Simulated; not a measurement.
An input for the program (ThPb3):

The input input.yaml:

```yaml
crystal:
  lattice:
    - [4.855, 0.0, 0.0]
    - [0.0, 4.855, 0.0]
    - [0.0, 0.0, 4.855]
  atoms:
    - { symbol: Th, position: [0.0, 0.0, 0.0] }
    - { symbol: Pb, position: [0.5, 0.5, 0.0] }
    - { symbol: Pb, position: [0.5, 0.0, 0.5] }
    - { symbol: Pb, position: [0.0, 0.5, 0.5] }
hamiltonian:
  xc: { exchange: pbesol, correlation: pbesol, exx: { coeff: 0.25 } }
  pseudopotentials: { kind: paw, accuracy: stringent, xc_functional: pbe }
kpoints:
  mp_grid: { grid: [4, 4, 4] }
scf:
  occupations: { method: fermi_dirac, width: 0.01 }
  initial_density: { chi_scale: 0.3 }
output:
  forces: true
  stress: true
  eigenvalues: true
  polarization: {}
```

Potentials or basis: SSSP precision PAW.

Run with:

```bash
$ dft run input.yaml --threads 2 --pin off --max-ram 5120MiB --backend cpu --events-out ev --progress --plain --runs-dir out
```

Problem. What does the program do with it?

Solution. The run stopped without a result. It printed:

Output:

```text
Error: output.polarization with scf.occupations: <smearing|tetrahedron|explicit> — the Berry phase is that of a manifold of filled bands, the same in number at every k-point — a smearing, tetrahedron or explicit fill defines no such manifold; use scf.occupations.method: fixed on an insulating deck
```

The run behind this (4 atoms in its input) lasted 0.03 s of wall time on 2 threads of Arm Neoverse V1. The host was shared with other jobs. The program was a development build.
